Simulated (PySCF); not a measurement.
## AlP under changes of volume

One of the cells (20.246 Å³/atom); the others are scaled copies at fixed shape and fractional positions:

```xyz
2
Lattice="0.0000 2.7255 2.7255 2.7255 0.0000 2.7255 2.7255 2.7255 0.0000" Properties=species:S:1:pos:R:3 pbc="T T T"
P     4.0882    4.0882    4.0882
Al    0.0000    0.0000    0.0000
```

```yaml
Program: PySCF 2.14.0
Functional: PBEsol
Potentials_or_basis: DZVP-MOLOPT-SR/GTH-PBE (potentials made for PBE)
k_mesh: 7 × 7 × 7
Occupations: fermi-dirac, width 0.05 eV
Spin: no spin polarisation
```

```csv
volume (Å³/atom),energy over the lowest point (meV/atom),gap on the mesh (eV)
19.031,?,?
19.436,25.25,1.50
19.841,11.78,1.54
20.246,3.53,1.57
20.651,0.00,1.61
21.056,0.76,1.64
21.461,5.40,1.67
```

What does the run at 19.031 Å³/atom give?

Energy over the lowest point 44.48 meV/atom; gap on the mesh 1.45 eV.

Worked out: A Birch-Murnaghan fit of order 3 (a polynomial in V^(-2/3)) to the other rows has its minimum at 20.78 Å³/atom with B0 = V·E''(V) = 84 GPa and B' = 4.0. It gives 44.48 meV/atom at 19.031 Å³/atom, against the run's 44.48. A straight line through the other rows of the gap, of slope 1.72 eV per unit of ln V, extrapolates to 1.47 eV, against the run's 1.45.

Energies are extrapolated to zero smearing.

Caveats: the potentials were made for another functional, which shifts forces and pressure; an odd mesh through Γ misses points on the zone boundary, where band edges often lie; the basis of atomic orbitals isn't converged, which shifts pressures, moduli and gaps.

Timing: 7 timed runs behind this (inputs of 2 atoms) needed 68 to 72 s of wall time each (median 71 s), on 4 threads of Intel Xeon at 2.5 GHz (Skylake/Cascade Lake). The hosts were shared, so the times are rough.
